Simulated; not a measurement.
HgTe, space group P3_121, a convergence test of the plane-wave cutoff

Program: an electronic-structure code, Python API.

The cells in order, each with its output:

In [1]:
```python
import warnings

import dft as az
import pandas as pd
from pymatgen.core import Lattice, Structure
from pymatgen.io.ase import AseAtomsAdaptor

warnings.simplefilter("ignore", az.DeckWarning)
```

In [2]:
```python
pmg_structure = Structure(
    Lattice([(4.655438, 0.0, 0.0), (-2.327719, 4.031727, 0.0), (0.0, 0.0, 10.423189)]),
    ["Hg", "Hg", "Hg", "Te", "Te", "Te"],
    [
        (0.316142, 0.316142, 0.0),
        (0.0, 0.683858, 2 / 3),
        (0.683858, 0.0, 1 / 3),
        (0.485571, 0.485571, 0.5),
        (0.0, 0.514429, 1 / 6),
        (0.514429, 0.0, 5 / 6),
    ],
)
system = az.Crystal.from_ase(AseAtomsAdaptor.get_atoms(pmg_structure))

system.resolved().sites[-1]
```
Out [2]:
```text
Site(symbol='Te', position=(0.514429, 0.0, 0.8333333333333335), moment=None, axis=None, held=None, saved=None)
```

In [3]:
```python
calc = (
    system.calculation()
    .kpoints(6, 6, 2)
    .functional(az.Functional.PBESOL, dispersion="d3bj")
    .occupations("Fixed")
)
```

In [4]:
```python
rows = []
for value in [300, 375, 450, 525]:
    summary = calc.basis(value).run().report
    rows.append((value, summary["free_energy_ev"] / len(summary["lattice"]["sites"]), summary["n_iterations"], summary["n_pw"]))

table = pd.DataFrame(rows, columns=["cutoff (eV)", "F/atom (eV)", "iterations", "plane waves"])
table.round(5)
```
Out [4]:
```text
   cutoff (eV)  F/atom (eV)  iterations  plane waves
0          300 -10285.11930           7         2369
1          375 -10285.20977           7         3219
2          450 -10285.21128           7         4201
3          525 -10285.21191           7         5325
```

In [5]:
```python
# differences from the last row
for row in rows[:-1]:
    shift = 1000 * (row[1] - rows[-1][1])
    print(f"{row[0]}: {shift:+.2f} meV/atom" + ("  (within 2 meV)" if abs(shift) < 2 else ""))
```
```text
300: +92.61 meV/atom
375: +2.14 meV/atom
450: +0.63 meV/atom  (within 2 meV)
```

From 450 eV on it stays within 2 meV an atom of the value at 525 eV; the first row (300 eV) is off by 92.6 meV and the last but one by 0.63 meV. The energy falls steadily, as expected when plane waves are added. The last run costs about 2.2 times the first.

Spin-orbit coupling, which matters for elements this heavy, is left out. This cell is a computed structure, which may not be the phase found in nature. Shifts are counted from the last row, which is itself no proven limit. The script silences the warnings on its input, which a real study should read. The whole script took 37 s on 1 thread of Arm Neoverse V2, on a shared host, peak memory 0.65 GiB.
